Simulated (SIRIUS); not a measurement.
**Al in SIRIUS: the effect of target pressure**

The system is Al.

```
CELL_PARAMETERS angstrom
2.86351 0.00000 0.00000
1.43175 2.47987 0.00000
1.43175 0.82662 2.33804
ATOMIC_POSITIONS crystal
Al 0.00000 0.00000 0.00000
```

Alike in all runs:

- Program: SIRIUS 7.12.0
- Task: relaxation of cell and atoms
- Functional: PBE
- Potentials or basis: PseudoDojo 0.4.1 PBE standard (scalar relativistic)
- Cutoff: 557 eV
- Density cutoff: 2229 eV
- k mesh: 11 × 11 × 11
- Occupations: fermi-dirac, width 0.05 eV
- Spin: no spin polarisation

Each run relaxes the cell or the atoms first.

```csv
target pressure,relaxed volume (Å³/atom)
0 GPa,16.46
5 GPa,15.57
10 GPa,?
20 GPa,13.86
30 GPa,13.08
```

Q: What does the run with target pressure 10 GPa give?

A: Relaxed volume 14.89 Å³/atom.

Worked out: In Murnaghan's law V^(-B') rises as a straight line in P. The other rows fit best with B' = 3.8, V0 = 16.46 Å³/atom and B0 = 82 GPa, which gives 14.89 Å³/atom at 10 GPa, against the run's 14.89.

Caveats: the volume moved by over 15 % (some runs).

Time and hardware: 5 timed runs behind this (PBE cell relaxation) took 15 to 27 s of wall time each (median 25 s), on one thread of Intel Xeon Platinum 8488C (Sapphire Rapids). The hosts were shared, so the times are rough.
